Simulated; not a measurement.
## BaCd₂P₂ in 4 trial structures

BaCd₂P₂ was placed in 4 structures, taken from a database of computed structures, borrowed from other compounds or built from prototypes, and relaxed with PBEsol and then r2SCAN+rVV10 in a plane-wave code, symmetry kept. Energies are static, from a final single point; gaps are the least over its mesh and special points. Computed values for non-magnetic cells; some structures come from databases, others from prototypes and may be hypothetical.

| start | ends in | volume (Å³/atom) | energy, r2SCAN+rVV10 (meV/atom) | gap, r2SCAN+rVV10 (eV) | shaken (PBEsol) |
| --- | --- | --- | --- | --- | --- |
| database cell P-3m1 (5 atoms) | P-3m1 | 25.34 | 0 | 1.14 | returns (10 atoms) |
| CaAl2Si2 type | P-3m1 | 25.34 | 0 | 1.14 | returns (10 atoms) |
| CaGa2P2 type (No. 194) | P6_3/mmc | 27.93 | 231 | 0.30 | not tested |
| CaBe2N2 type (No. 140) | I4/mcm | 26.73 | 292 | 0.69 | not tested |

Energies count from the lowest cell; the last column tells what a randomly displaced small cell does when relaxed without symmetry, which tests only the distortions that fit it.

Of the symmetric cells the lowest is the one started from CaAl2Si2 type, which ends in P-3m1 (No. 164), 231 meV an atom below the next (CaGa2P2 type (No. 194)). Other structures, not tried here, could lie lower.

The start from database cell P-3m1 (5 atoms) relaxes into the same structure as CaAl2Si2 type.

The cells in order of energy (the first three):
- CaAl2Si2 type: P-3m1, 25.34 Å³ an atom. Around Ba lie 6 P at 3.24 Å; around Cd lie 4 P at 2.66–2.75 Å; around P lie 4 Cd at 2.66–2.75 Å and 3 Ba at 3.24 Å.
- CaGa2P2 type (No. 194): P6_3/mmc, 27.93 Å³ an atom. Ba is surrounded by 6 P at 3.27 Å; Cd is surrounded by 3 P at 2.57 Å; P is surrounded by 3 Cd at 2.57 Å and 3 Ba at 3.27 Å.
- CaBe2N2 type (No. 140): I4/mcm, 26.73 Å³ an atom. Ba is surrounded by 8 P at 3.65 Å and 8 Cd at 3.81 Å and 2 Ba at 3.82 Å; Cd is surrounded by 3 P at 2.41–2.50 Å and 4 Ba at 3.81 Å; P is surrounded by 3 Cd at 2.41–2.50 Å and 4 Ba at 3.65 Å.

The lowest symmetric cell:
```
Ba Cd P
1.0
     4.40047    0.00000    0.00000
    -2.20024    3.81092    0.00000
     0.00000    0.00000    7.55565
Ba Cd P
1 2 2
Direct
  0.00000 0.00000 0.00000
  0.33333 0.66667 0.63077
  0.66667 0.33333 0.36923
  0.33333 0.66667 0.26664
  0.66667 0.33333 0.73336
```

Spin-orbit coupling is left out.

Wall times with 5 to 10 atoms in the input: r2SCAN+rVV10 single point (4 runs), 11 to 51 s each on 2 to 4 threads; PBEsol relaxation (6 runs), 8.2 s to 5.7 min each on 2 to 4 threads, plus one NVIDIA H100 GPU for one of the runs; r2SCAN+rVV10 relaxation (4 runs), 29 s to 1.8 min each on 2 to 4 threads. They ran on 2 to 4 threads of various AMD EPYC, Arm Neoverse and Intel Xeon processors, plus one NVIDIA H100 GPU for one of the runs. Launch command of the longest: `dft run input.yaml --threads 2 --pin off --max-ram 2211MiB --backend cpu --events-out ev --progress --plain --runs-dir out`. This isn't a like-for-like benchmark. The hosts were shared with other jobs. The program was a development build.
